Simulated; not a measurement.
## In2Bi: course of a relaxation

Computed with an electronic-structure code, DFT r2SCAN, scalar-relativistic, plane waves, PAW. Settings: 500 eV cutoff, 6×6×6 k-mesh, Gaussian smearing of 0.10 eV, no spin polarisation.

What was changed: uniaxial strain along a, with b, c and atoms relaxed: -1.5 %.

Spin–orbit coupling is left out, which can shift energies with elements as heavy as these.

Command:

```bash
dft run input.yaml --threads 1 --pin off --max-ram 2560MiB --backend cpu --events-out ev --progress --plain --runs-dir out
```

Input:

```yaml
crystal:
  lattice:
    - [5.5566311267, 0.0, 0.0]
    - [-2.7783155633, 4.903786197, 0.0]
    - [0.0, 0.0, 6.3832092581]
  atoms:
    - { symbol: In, position: [0.0, 0.0, 0.0] }
    - { symbol: In, position: [0.0, 0.0, 0.5] }
    - { symbol: In, position: [0.3333333333, 0.6666666667, 0.75] }
    - { symbol: In, position: [0.6666666667, 0.3333333333, 0.25] }
    - { symbol: Bi, position: [0.3333333333, 0.6666666667, 0.25] }
    - { symbol: Bi, position: [0.6666666667, 0.3333333333, 0.75] }
basis:
  ecutwfc: 500
kpoints:
  mp_grid: { grid: [6, 6, 6] }
hamiltonian:
  xc: r2scan
scf:
  occupations: { method: gaussian, width: 0.1 }
output:
  forces: true
  stress: true
  eigenvalues: true
relax:
  adjacent_minimum: "off"
  f_tol: 0.008
  max_steps: 40
  cell: { stress_tol: 0.015, fix: [a, angles] }
```

F is the free energy. Steps run on the plane waves of an earlier cell, but the last one, and at times one on the way, on a freshly chosen basis, so a repeated geometry can differ a little in energy. The held parts of the cell keep their stress, so P needn't end at zero.

Steps:

| step | F − F(1) (eV) | largest force component (eV/Å) | V (Å³/atom) | P (GPa) |
| --- | --- | --- | --- | --- |
| 1 | 0.0000 | 0.041 | 28.989 | 0.25 |
| 2 | -0.0022 | 0.020 | 29.151 | 0.01 |
| 3 | -0.0036 | 0.004 | 29.275 | -0.15 |
| 4 | -0.0041 | 0.009 | 29.335 | -0.20 |
| 5 | -0.0043 | 0.003 | 29.315 | -0.16 |
| 6 | -0.0046 | 0.003 | 29.315 | -0.16 |

Relaxed structure:

```yaml
crystal:
  lattice:
    - [5.55658, -0.02447, 0.00000]
    - [-2.79988, 4.99299, 0.00000]
    - [0.00000, 0.00000, 6.35546]
  atoms:
    - { symbol: In, position: [0.00000, 0.00000, 0.00000] }
    - { symbol: In, position: [0.00000, 0.00000, 0.50000] }
    - { symbol: In, position: [0.33864, 0.67289, 0.75000] }
    - { symbol: In, position: [0.66136, 0.32711, 0.25000] }
    - { symbol: Bi, position: [0.33443, 0.66891, 0.25000] }
    - { symbol: Bi, position: [0.66557, 0.33109, 0.75000] }
```

Symmetry: P2_1/m, No. 11, monoclinic system. Conventional cell: a = 5.557 Å, b = 6.355 Å, c = 5.682 Å, α = 90.00°, β = 118.77°, γ = 90.00°. In (site symmetry -1) has 8 In at 3.18 to 3.71 Å and 6 Bi at 3.59 to 3.69 Å as nearest neighbours. Around In (site symmetry m) lie 5 Bi at 3.18 to 3.28 Å and 6 In at 3.57 to 3.71 Å. Bi (site symmetry m) is surrounded by 11 In at 3.18 to 3.69 Å.

The run converged. The run took 8.5 min on 1 thread of Arm Neoverse V2 (shared host), peak memory 1.2 GiB.